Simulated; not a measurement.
Band structure of NaAlO2

```yaml
crystal:
  lattice:
    - [1.44992, 0.83711, 5.36283]
    - [-1.44992, 0.83711, 5.36283]
    - [0.00000, -1.67423, 5.36283]
  atoms:
    - { symbol: Na, position: [0.00000, 0.00000, 0.00000] }
    - { symbol: Al, position: [0.50000, 0.50000, 0.50000] }
    - { symbol: O, position: [0.77049, 0.77049, 0.77049] }
    - { symbol: O, position: [0.22951, 0.22951, 0.22951] }
```

Atom numbers follow the list: Na1, Al2, O3, O4.

The cell is the one relaxed in the Materials Project (mp-7748), not relaxed further here; entries there can be hypothetical.

These are results of DFT, PBEsol, all-electron LAPW, scalar-relativistic, not measurements.

Settings: a Γ-centred 12×12×12 k mesh, Fermi–Dirac smearing of 0.01 eV, basis error target 1 meV/atom, no spin polarisation.

Points in fractions of the reciprocal vectors of this cell: Γ (0, 0, 0), T (0.5, 0.5, 0.5), H2 (0.817, 0.183, 0.5), H0 (0.5, -0.183, 0.183), L (0.5, 0, 0), S0 (0.341, -0.341, 0), S2 (0.659, 0, 0.341), F (0.5, 0, 0.5). The path joins them by straight lines in the order Γ–T–H2–H0–L–Γ–S0–S2–F; legs that retrace an earlier one aren't tabulated. Energies are in eV from the top of the valence band.

Task: List the levels at H0 between -20 and 9 eV.

Result: -15.88, -15.76, -4.55, -3.86, -3.63, -2.42, -0.72, -0.67.

Task: List the levels at H2 between -20 and 9 eV.

Result: -15.88, -15.76, -4.55, -3.86, -3.63, -2.42, -0.72, -0.67.

Task: List the levels at L between -20 and 9 eV.

Result: -16.23, -15.68, -5.14, -4.28, -1.82, -1.58, -0.99, -0.57.

Task: What is the band gap?

Result: 4.64 eV.

Kohn–Sham gaps of semilocal functionals usually fall short of measured ones.

The run behind this (4 atoms in its input) took 75 s on one thread (processor not recorded). The program was a development build.
